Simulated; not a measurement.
**NbN: elastic constants from stress and strain**

```
CELL_PARAMETERS angstrom
0.00000 2.19450 2.19450
2.19450 0.00000 2.19450
2.19450 2.19450 0.00000
ATOMIC_POSITIONS crystal
Nb 0.50000 0.50000 0.50000
N 0.00000 0.00000 0.00000
```

Atom numbers follow the list: Nb1, N2.

The cell is COD entry 1538667, as deposited and not checked against the literature; nothing was relaxed.

These are results of DFT, PBEsol, all-electron LAPW, scalar-relativistic, not measurements.

Numerical set-up: a Γ-centred 14×14×14 k mesh, Fermi–Dirac smearing of 0.08 eV, basis error target 1 meV/atom, no spin polarisation.

The unstrained cell is at -1.93 GPa. Large strains and very small stresses are left out. Each strain is applied once, with fractional coordinates held (clamped ions), and σ below is the change of stress, positive in tension. One finite strain gives stress–strain coefficients at this pressure with an error of the order of the strain times third-order constants, a few per cent for each per cent of strain. In a metal the k mesh adds noise of tens of per cent to soft shears.

(1) Estimate the stiffness probed by this change, and the stress that it gives: equal xy, yz and zx engineering shear strains of -1 %.

(2) Estimate the stiffness probed by this change, and the stress that it gives: equal xy, yz and zx engineering shear strains of +1 %.

Results:

(1) σxy = -0.79 GPa and γxy = 2εxy = -0.0100, so C44 (clamped ions) = σxy/γxy = 79 GPa.

(2) σxy = 0.76 GPa and γxy = 2εxy = 0.0100, so C44 (clamped ions) = σxy/γxy = 76 GPa.

Cost: 3 timed runs behind this (inputs of 2 atoms) needed 14 to 44 s of wall time each, on one thread of Intel Xeon 6975P-C (Granite Rapids) or Intel Xeon Platinum 8488C (Sapphire Rapids). Launch command: `dft run input.yaml --threads 1 --pin off --max-ram 3072MiB --backend cpu --events-out ev --progress --plain --runs-dir out`. The hosts were shared, and the program was a development build.
